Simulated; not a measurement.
The system is TlNi2S2.

```
Tl Ni S
1.0
    -1.89600    1.89600    6.38500
     1.89600   -1.89600    6.38500
     1.89600    1.89600   -6.38500
Tl Ni S
1 2 2
Direct
  0.00000 0.00000 0.00000
  0.25000 0.75000 0.50000
  0.75000 0.25000 0.50000
  0.64000 0.64000 0.00000
  0.36000 0.36000 0.00000
```

Base run:

| Quantity | Value |
| --- | --- |
| Program | unnamed code |
| Functional | BLYP |
| Potentials or basis | built-in PAW |
| Cutoff | 420 eV (not typed: the program's choice for these potentials) |
| k mesh | 10 × 10 × 10 |
| Occupations | fermi-dirac, width 0.05 eV |
| Spin | collinear spin, ferromagnetic start |
| Starting moments | [0.0, 1.0, 1.0, 0.0, 0.0] μB |

Its results: band gap on the k mesh none (metal or under the smearing width); pressure 2.0 GPa; net moment 1.53 μB per cell; site moments Tl +0.01; Ni +0.60; S +0.12 μB; largest force 1.332 eV/Å.

Problem. The run is repeated on the same cell with these changes: functional from BLYP to PBE; occupations from fermi-dirac, width 0.05 eV to gaussian, width 0.012 eV. What comes out?

Solution. Band gap on the k mesh none (metal or under the smearing width); pressure -3.9 GPa; net moment 1.56 μB per cell; site moments Tl +0.01; Ni +0.61; S +0.11 μB; largest force 1.585 eV/Å.

Caveats: forces of over 1 eV/Å show positions far from the minimum, so gaps and moduli don't describe the material at rest; spin-orbit coupling is left out, which moves the levels of the heavy elements (some runs); the PAW data sets come from PBE, with cores solved anew for the run's functional, which leaves a small shift of forces and pressure (some runs).

Wall time of the runs with 5 atoms in the input: PBE single point, 52 s; BLYP band structure, 73 s. They ran on 2 threads of Arm Neoverse V1. Launch command: `dft run input.yaml --threads 2 --pin off --max-ram 5632MiB --backend cpu --events-out ev --progress --plain --runs-dir out`. The times give a sense of scale, and aren't a controlled comparison. The hosts were shared, so the times are rough. The program was a development build.
